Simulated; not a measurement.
**Emptying LiZn of Li**

Computed with an electronic-structure code, DFT r2SCAN, scalar-relativistic, plane waves, PAW.

Settings: cutoff 500 eV, Γ-centred mesh 10×10×10 on the computed 4-atom cell, Gaussian smearing of 0.10 eV; no spin polarisation for the host; each changed cell takes a mesh and smearing chosen by its own gap and starts from the host's moments or customary ones, or runs without spin. Cells and atoms are relaxed to the nearest stationary point that keeps the symmetry of their start (forces under 0.02 to 0.04 eV/Å, stress under 0.1 to 0.2 GPa); energies are at zero smearing, without zero-point or thermal terms.

Relaxed LiZn (gap on the mesh 0 eV):

```yaml
crystal:
  lattice:
    - [0.00000, 3.04820, 3.04820]
    - [3.04820, 0.00000, 3.04820]
    - [3.04820, 3.04820, 0.00000]
  atoms:
    - { symbol: Li, position: [0.00000, 0.00000, 0.00000] }
    - { symbol: Li, position: [0.25000, 0.25000, 0.25000] }
    - { symbol: Zn, position: [0.50000, 0.50000, 0.50000] }
    - { symbol: Zn, position: [0.75000, 0.75000, 0.75000] }
```

Cases, by atom numbers of the cell above: (1) atoms 1, 2 removed; (2) atom 2 removed.

Problem. Give for each case the energy to move one Li into Li metal, the mean voltage and the change of the cell.

Solution.
```csv
case,formula,energy per Li (eV),mean voltage against Li (V),ΔV (%),principal strains (%),space group,gap (eV)
1,Zn,0.99,0.99,-19.2,-6.9 -6.9 -6.9,Fd-3m,0
2,LiZn2,1.06,1.06,-7.9,-2.7 -2.7 -2.7,F-43m,0
```

Step by step, from the lower of at most two arrangements at each filling: 1.00 → 0.50 costs 1.06 eV per Li (1.06 V); 0.50 → 0.00 costs 0.92 eV per Li (0.92 V). Where a step costs less than the one before it, this arrangement lies above the line between its neighbours; others weren't tried.

Problem. What happens when all Li is exchanged for K?

Solution. The exchange against the metals takes 1.00 eV per ion, the volume changes by +113.8 % (Fd-3m, gap 0 eV), and the mean voltage of K over the emptied host is -0.01 V.

Emptied cells are the nearest stationary points that keep their symmetry and need not be the stable phases of those compositions. In an alloy the metal atoms rearrange easily as Li leaves, so real voltages are set by the stable phases and can be far lower. Voltages count 1 electron per Li.

In KZn a bond of the host changes by more than 0.6 Å or the volume by a third: the framework has rearranged or swollen or shrunk strongly, and the figure may no longer describe a topotactic step.

Cost: 4 runs of about 2 core-minutes in all, on Arm Neoverse V2 (shared hosts).